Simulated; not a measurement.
A run of the program is set up as follows.

Contents of input.yaml:

```yaml
crystal:
  lattice:
    - [2.9351665953, 0.0, 0.0]
    - [-1.4675832977, 2.5419288359, 0.0]
    - [0.0, 0.0, 4.69690505]
  atoms:
    - { symbol: Au, position: [0.6666666667, 0.3333333333, 0.0] }
    - { symbol: Ag, position: [0.0, 0.0, 0.5] }
hamiltonian:
  xc: r2scan
  pseudopotentials: { kind: paw }
kpoints:
  mp_grid: { grid: [10, 10, 6] }
scf:
  occupations: { method: fermi_dirac, width: 0.05 }
output:
  forces: true
  stress: true
  eigenvalues: true
relax:
  f_tol: 0.01
  max_steps: 40
  cell: { stress_tol: 0.05, p_target: 30.0 }
```

Potentials or basis: built-in PAW.

Command:

```console
$ dft run input.yaml --threads 2 --pin off --max-ram 5632MiB --backend cpu --events-out ev --progress --plain --runs-dir out
```

Q: Estimate the relaxed volume.

A: 14.96 Å³/atom.

Q: Estimate the space group after relaxing (to 0.05 Å).

A: P-6m2 (No. 187).

Q: Predict the relaxed cell.

A: a = 2.766 Å, b = 2.766 Å, c = 4.518 Å, α = 90.00°, β = 90.00°, γ = 120.00°.

Q: What does it give for the band gap on the k mesh?

A: None (metal or under the smearing width).

Final structure:
```yaml
crystal:
  lattice:
    - [2.76572, 0.00000, 0.00000]
    - [-1.38286, 2.39518, 0.00000]
    - [0.00000, 0.00000, 4.51753]
  atoms:
    - { symbol: Au, position: [0.66667, 0.33333, 0.00000] }
    - { symbol: Ag, position: [0.00000, 0.00000, 0.50000] }
```

Caveat: the PAW data sets come from PBE, with cores solved anew for the run's functional, which leaves a small shift of forces and pressure. Spin-orbit coupling is left out, which matters for the levels of Au.

Time and hardware: the r2SCAN cell relaxation behind this (2 atoms in its input) took 37 s (wall time) on 2 threads of Arm Neoverse V1, with a peak memory of 0.46 GiB. The host was shared, so the time is rough. The program was a development build.
